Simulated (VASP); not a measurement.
Set up this calculation in VASP 6.6.1, as the native input.

```
Task                   : single point
Functional             : PBEsol
Potentials or basis    : VASP PAW PBE potentials, release 64 (Al, O)
Cutoff                 : 520 eV
k mesh                 : 9 × 9 × 4
Occupations            : gaussian, width 0.05 eV
Spin                   : no spin polarisation
Dipole correction      : no
Further INCAR settings : ALGO = Fast; EDIFF = 1e-06; NBANDS = 20
```

The structure of Al2O3 lies in POSCAR:

```
Al2O3
1.0
    2.8843249483      0.0000000000      0.0000000000
   -1.4421624742      2.4978986780      0.0000000000
    0.0000000000      0.0000000000      9.3367544600
Al O
2 3
Direct
    0.0000000000      0.0000000000      0.1499923300
    0.0000000000      0.0000000000      0.8500076700
    0.3333333333      0.6666666667      0.2223169200
    0.6086623628      0.2908712358     -0.0321310795
    0.3333333333      0.6666666667      0.7776830800
```

The cell comes from a database or a generator and needn't be the stable form of this composition.

The cell isn't the ideal one: atom 4 (O) moved by (-0.150, -0.300) A along [1 1 0] and z.

These files were run (other wordings do the same):

INCAR

```
  PREC = Accurate
  ENCUT = 520
  EDIFF = 1E-6
  ISMEAR = 0
  SIGMA = 0.05
  LREAL = False
  LASPH = True
  NELM = 100
  ALGO = Fast
  ISIF = 2
  LWAVE = False
  LCHARG = False
  GGA = PS
  NBANDS = 20
```

KPOINTS

```
Automatic mesh
0
Gamma
  9 9 4
```

Potentials or basis: VASP PAW PBE potentials, release 64 (Al, O).

Command:

```console
$ cat potpaw_PBE.64/Al/POTCAR potpaw_PBE.64/O/POTCAR > POTCAR
$ mpirun -np 1 vasp_std > vasp.out
```

Results of the run:

| Item | Value |
| --- | --- |
| Pressure | 1.3 GPa |
| Largest force | 5.188 eV/Å |
| Band gap on the k mesh | 2.75 eV, indirect (least direct gap 3.31 eV) |

Caveat: the PAW data sets were made with another functional, which shifts forces and pressure a little; an odd mesh through Γ misses points on the zone boundary, where band edges often lie.

It took 2.7 min on 1 thread of AMD EPYC 9R45 96-Core Processor (Zen 5) (shared host), peak memory 0.28 GiB.
